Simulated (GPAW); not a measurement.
Crystal: SnS2 (Berndtite-2T).

```
CELL_PARAMETERS angstrom
3.63900 0.00000 0.00000
-1.81950 3.15147 0.00000
0.00000 0.00000 5.86800
ATOMIC_POSITIONS crystal
Sn 0.00000 0.00000 0.00000
S 0.66667 0.33333 0.75000
S 0.33333 0.66667 0.25000
```

Base run:

```yaml
Program: GPAW 26.7.0
Functional: PBE
Potentials_or_basis: GPAW PAW data sets (gpaw-data 1.2.1)
Cutoff: 400 eV
Basis: pw
k_mesh: 7 × 7 × 4
Occupations: fermi-dirac, width 0.001 eV
Spin: no spin polarisation
```

Its results: band gap on the k mesh 1.47 eV, indirect (least direct gap 1.94 eV); electronic dielectric tensor (diagonal) 7.84, 7.84, 5.77.

Question: The run is repeated on the same cell with these changes: functional from PBE to PBEsol; potentials or basis from GPAW PAW data sets (gpaw-data 1.2.1) to PAW data sets generated in the run's folder for this functional. What comes out?

Answer: Band gap on the k mesh 1.37 eV, indirect (least direct gap 1.85 eV); electronic dielectric tensor (diagonal) 8.19, 8.19, 6.10.

Caveats: the long-wavelength limit can be off by a per cent or two; spin-orbit coupling is left out, which moves the levels of the heavy elements; an odd mesh through Γ misses points on the zone boundary, where band edges often lie.

Of two timed runs behind this (inputs of 3 atoms), the shorter took 6.5 min of wall time and the longer 7.4 min, on one thread of Intel Xeon at 2.5 GHz (Skylake/Cascade Lake). The hosts were shared, so the times are rough.
